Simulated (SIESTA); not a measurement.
Runs of SIESTA 5.4.2 on ZrO2. The structure is monoclinic, space group P2_1/c (No. 14). Conventional cell: a = 5.149 Å, b = 5.202 Å, c = 5.323 Å, α = 90.00°, β = 99.16°, γ = 90.00°. Zr (site symmetry 1) is surrounded by 7 O at 2.05 to 2.27 Å. O (site symmetry 1) has 3 Zr at 2.05 to 2.16 Å as nearest neighbours. O (site symmetry 1) is surrounded by 4 Zr at 2.15 to 2.27 Å. 

```tsv
level	potentials or basis	gap on the mesh (eV)	pressure (GPa)	largest force (eV/Å)
LDA	PseudoDojo 0.4 standard (LDA files), DZP (energy shift 0.003 Ry; two zetas on semicore shells)	3.37	-1.3	0.29
BLYP	PseudoDojo 0.4 standard (PBE files), DZP (energy shift 0.003 Ry; two zetas on semicore shells)	3.51	(d)	0.37
RPBE	PseudoDojo 0.4 standard (PBE files), DZP (energy shift 0.003 Ry; two zetas on semicore shells)	3.51	14.1	0.35
WC	PseudoDojo 0.4 standard (PBEsol files), DZP (energy shift 0.003 Ry; two zetas on semicore shells)	3.40	4.0	0.33
AM05	PseudoDojo 0.4 standard (PBEsol files), DZP (energy shift 0.003 Ry; two zetas on semicore shells)	3.41	4.0	0.32
PBEsol	PseudoDojo 0.4 standard (PBEsol files), DZP (energy shift 0.003 Ry; two zetas on semicore shells)	3.40	3.6	0.33
PW91	PseudoDojo 0.4 standard (PBE files), DZP (energy shift 0.003 Ry; two zetas on semicore shells)	3.46	(a)	0.34
revPBE	PseudoDojo 0.4 standard (PBE files), DZP (energy shift 0.003 Ry; two zetas on semicore shells)	(b)	(c)	0.35
```

Alike in all rows: task single point; no spin polarisation; cell as given; k mesh 4 × 4 × 4; smearing fermi-dirac 0.05 eV; grid cutoff 800 Ry; energy shift 0.003 Ry.

Q: Fill in the values left out.

A: (a) 10.0; (b) 3.50; (c) 13.0; (d) 17.6.

Caveats: the basis of atomic orbitals isn't converged, which shifts pressures, moduli and gaps; the potentials were made for another functional, which shifts forces and pressure (some runs).

A k mesh can miss the band edges, and the runs leave out spin-orbit coupling on Zr.

Runs at the PBE level aren't shown here.

Timing: 8 timed runs behind this (inputs of 12 atoms) needed 2.8 to 3.5 min of wall time each (median 3.1 min), on one thread of Intel Xeon 6975P-C (Granite Rapids). Among them: WC single point, 2.8 min; LDA single point, 2.9 min; AM05 single point, 3 min; BLYP single point, 3.2 min; revPBE single point, 3.4 min; PW91 single point, 3.5 min. Each time covers all that its run computed. The hosts were shared, so the times are rough.
